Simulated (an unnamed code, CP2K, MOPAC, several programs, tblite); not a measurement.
Energy against volume for CsGeI3 (R3m) from a database of computed structures, at fixed shape and fractional coordinates, computed by several methods (PBE and r2SCAN, where shown, with plane waves in the unnamed code); the cell shown is that of r2SCAN. With free coordinates or axes held, a curve is too stiff, and on another method's shape its minimum isn't the method's own volume. Space group R3m (No. 160), trigonal; conventional cell a = 8.458 Å, c = 10.967 Å, 45.30 Å³ an atom. Cs is surrounded by 12 I at 4.23–4.45 Å; Ge is surrounded by 6 I at 2.74–3.40 Å; I is surrounded by 2 Ge at 2.74–3.40 Å and 4 Cs at 4.23–4.45 Å. The values are computed, spin-unpolarised, and not measurements. Energies count from each curve's lowest point; fits are third-order Birch-Murnaghan.

```cif
data_structure
_symmetry_space_group_name_H-M 'R3m:H'
_symmetry_Int_Tables_number 160
_cell_length_a 8.4583
_cell_length_b 8.4583
_cell_length_c 10.9671
_cell_angle_alpha 90.000
_cell_angle_beta 90.000
_cell_angle_gamma 120.000
_cell_volume 679.50
loop_
_atom_site_label
_atom_site_type_symbol
_atom_site_symmetry_multiplicity
_atom_site_Wyckoff_symbol
_atom_site_fract_x
_atom_site_fract_y
_atom_site_fract_z
_atom_site_occupancy
Cs1 Cs 3 a 0.33333 0.66667 0.57317 1
Ge1 Ge 3 a 0.00000 0.00000 0.37096 1
I1 I 9 b 0.16342 0.83658 0.24884 1
```

light PBE (260 eV, its own mesh), on the shape of the cell shown:
```
V (Å³/atom)  E (meV/atom)
     41.676         70.58
     43.488         60.86
     45.300         44.74
     47.112          6.54
     48.924          0.00
     50.735         19.90
```
The points scatter about a smooth fit, as a low cutoff and a light mesh can make them, so no fit is quoted.

PM7 (MOPAC), on the shape of the cell shown, as a cluster of 60 atoms at the zone centre:

| V (Å³/atom) | E (meV/atom) |
| --- | --- |
| 39.864 | 23.97 |
| 42.582 | 0.00 |
| 45.300 | 12.51 |
| 48.018 | 47.25 |
| 50.735 | 94.61 |

V₀ = 42.79 Å³ an atom and B₀ = 32 GPa.

**Question.** PBE/DZVP (CP2K), on the shape of the cell shown, gives
```tsv
V (Å³/atom)	E (meV/atom)
39.864	72.24
42.582	24.57
45.300	2.88
48.018	0.00
50.735	10.82
```
What equilibrium volume and bulk modulus follow?

**Answer.** V₀ = 47.13 Å³ an atom and B₀ = 15 GPa.

**Question.** PBE, on the shape of its own relaxed cell, gives

| V (Å³/atom) | E (meV/atom) |
| --- | --- |
| 43.966 | 9.19 |
| 45.369 | 2.17 |
| 46.772 | 0.00 |
| 48.175 | 1.94 |
| 49.579 | 7.36 |

What equilibrium volume and bulk modulus follow?

**Answer.** V₀ = 46.77 Å³ an atom and B₀ = 16 GPa.

GFN2-xTB (tblite), on the shape of the cell shown, as a cluster of 60 atoms at the zone centre:
```
V (Å³/atom)  E (meV/atom)
     39.864         80.87
     42.582         46.05
     45.300          8.81
     48.018          0.00
     50.735          6.87
```
The points scatter about a smooth fit, so no fit is quoted.

Wall time of the runs: PBE single point in the unnamed code (11 runs, 5 atoms), 1.4 to 13 s each on 2 threads. They ran on Arm Neoverse V1. Each time covers all that its run computed. The hosts were shared, so the times are rough. The unnamed code was a development build.
